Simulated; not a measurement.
**Equilibrium volume of Ir by functional**

```xyz
1
Lattice="0.0000 1.9197 1.9197 1.9197 0.0000 1.9197 1.9197 1.9197 0.0000" Properties=species:S:1:pos:R:3 pbc="T T T"
Ir    0.0000    0.0000    0.0000
```

The cell comes from COD entry 9008470, which wasn't checked; take it as a given geometry.

No spin–orbit coupling, which matters for the heavy atoms here.

All-electron LAPW, scalar-relativistic.

Sampling and basis: a Γ-centred 15×15×15 k mesh, Fermi–Dirac smearing of 0.05 eV, basis error target 0.5 meV/atom, no spin polarisation.

With PBE, a Birch–Murnaghan fit over five volumes gives V0 = 14.49 Å³/atom, B0 = 348.0 GPa and B0′ = 5.04. At the listed cell (14.15 Å³/atom) the functionals give these pressures:

```
functional  P (GPa)
       PBE     8.85
       LDA    -8.61
    PBEsol    -2.83
    r²SCAN     1.49
```

(1) Taking the stiffness at this cell, B = B0 + B0′P = 392.6 GPa, to hold for all functionals, estimate each one's zero-pressure volume for this shape.

(2) A second LDA run at V/V(cell) = 1.04 gives -21.4 GPa. Use both LDA points to improve its estimate.

(3) A second r²SCAN run at V/V(cell) = 0.96 gives 18.90 GPa. Use both r²SCAN points to improve its estimate.

Results:

(1) Murnaghan's form from the cell, V0 = V (1 − B0′P/B)^(−1/B0′), gives LDA 13.86, PBEsol 14.05, r²SCAN 14.20 Å³/atom, against 14.49 for PBE; in length, LDA -1.5 %, PBEsol -1.0 %, r²SCAN -0.7 % from PBE. Each functional's own stiffness differs, by 20 to 30 % at times, and the shifts of volume are uncertain by as much.

(2) The mean modulus over that step is −ΔP/Δln V = 326 GPa. A Murnaghan curve with the same B0′ through both points has B0 = 403 GPa and V0 = 13.83 Å³/atom, which confirms the first estimate of 13.86.

(3) The mean modulus over that step is −ΔP/Δln V = 426 GPa. A Murnaghan curve with the same B0′ through both points has B0 = 376 GPa and V0 = 14.20 Å³/atom, which confirms the first estimate of 14.20.

Timing: 15 timed runs behind this needed 9.1 to 22 s of wall time each (median 17 s), on one thread of Arm Neoverse V1 or Intel Xeon Platinum 8559C (Emerald Rapids), where recorded. Launch command of the longest: `dft run input.yaml --threads 1 --pin off --max-ram 3072MiB --backend cpu --events-out ev --progress --plain --runs-dir out`. Some hosts were shared with other jobs. The program was a development build.
